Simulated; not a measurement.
**Which way does LiBr + HgF ⇌ LiF + HgBr run?**

Plane-wave DFT with scalar-relativistic PAW potentials, cutoff 420 eV, Γ-centred meshes chosen by cell and gap, Gaussian smearing with energies taken to zero width. Every cell was relaxed (cell and atoms) in a run of its own, within the symmetry of its start. Functional: PBE.

Total energies hold large constants for each element; a whole number of eV per atom of each element is taken off below, which cancels in a balanced reaction.

| compound | lowest structure computed | structures tried | V (Å³/atom) | gap on mesh (eV) | E (eV per formula unit, common shift removed) |
| --- | --- | --- | --- | --- | --- |
| LiBr | P6_3mc | 6 | 25.65 | 4.92 | -3.0174 |
| HgF | I4/mmm | 6 | 20.63 | 2.11 | -2.4479 |
| LiF | P6_3mc | 5 | 10.37 | 7.60 | -5.1851 |
| HgBr | I4/mmm | 4 | 34.86 | 2.44 | -1.5021 |

**Question.** Work out the reaction energy at 0 K.

**Answer.** ΔE = E(LiF) + E(HgBr) − E(LiBr) − E(HgF) = -1.222 eV, or -118 kJ per mole of reaction (-305 meV/atom). The right side is lower: Li takes F and Hg takes Br. Pauling's electronegativities (Li 0.98, Hg 2.0; Br 2.96, F 3.98) would pair Li with F, the most ionic bond; the result follows that. All four are computed as solids; where they are solids at ordinary conditions entropy changes little. A lower structure that wasn't tried would shift the value, and mixed crystals may lie lower than either side. This functional puts LiBr lowest in P6_3mc, which isn't its usual phase at room temperature. This functional puts LiF lowest in P6_3mc, which isn't its usual phase at room temperature.

Spin-orbit coupling is left out, which matters for the bands of heavy elements. Each cell of HgBr, HgF holds molecules, and where no dispersion correction was added their binding is poorly described.

Cost: 4 timed runs behind this (PBE cell relaxation; inputs of 4 atoms) took 4 to 29 s of wall time each, on 1 to 2 threads of various AMD EPYC and Intel Xeon processors. Launch command of the longest: `dft run input.yaml --threads 1 --pin off --max-ram 2560MiB --backend cpu --events-out ev --progress --plain --runs-dir out`. The hosts were shared with other jobs. The program was a development build.
